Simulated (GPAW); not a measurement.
YCu:

```xyz
2
Lattice="3.4581 0.0000 0.0000 0.0000 3.4581 0.0000 0.0000 0.0000 3.4581" Properties=species:S:1:pos:R:3 pbc="T T T"
Y     0.0000    0.0000    0.0000
Cu    1.7291    1.7291    1.7291
```

The cell comes from a database or a generator and needn't be the stable form of this composition.

| Item | Value |
| --- | --- |
| Program | GPAW 26.7.0 |
| Task | relaxation of cell and atoms |
| Functional | PBEsol |
| Potentials or basis | PAW data sets generated in the run's folder for this functional |
| Cutoff | 600 eV |
| Basis | pw |
| k mesh | 8 × 8 × 8 |
| Occupations | fermi-dirac, width 0.05 eV |
| Spin | no spin polarisation |

At the start: pressure -2.1 GPa; volume 20.68 Å³/atom.

Question: How do energy, volume and symmetry change on relaxing?

Answer: Over 3 steps the energy falls by 4.0 meV/atom and the volume is 20.06 Å³/atom (-3.0 %); space group Pm-3m (No. 221, to 0.05 Å).

The path:
```
step  energy change (eV)  largest force (eV/Å)  pressure (GPa)  volume (Å³)
   1              0.0000                0.0000           -2.15        41.35
   2             -0.0028                0.0000           -1.74        41.11
   3             -0.0079                0.0000            0.05        40.12
```

Final structure:
```
Y Cu
1.0
     3.42342    0.00000    0.00000
     0.00000    3.42342    0.00000
     0.00000    0.00000    3.42342
Y Cu
1 1
Direct
  0.00000 0.00000 0.00000
  0.50000 0.50000 0.50000
```

Caveat: with these Cu and Au data sets, volumes or pressures lay over 1.5 % or 2 GPa off other programs in two to four cells of ten; the real-space grid changes only in steps as the cell moves.

Run time: the PBEsol cell relaxation behind this (2 atoms in its input) needed 47 s (wall time) on one thread of Arm Neoverse V2. The host was shared with other jobs.
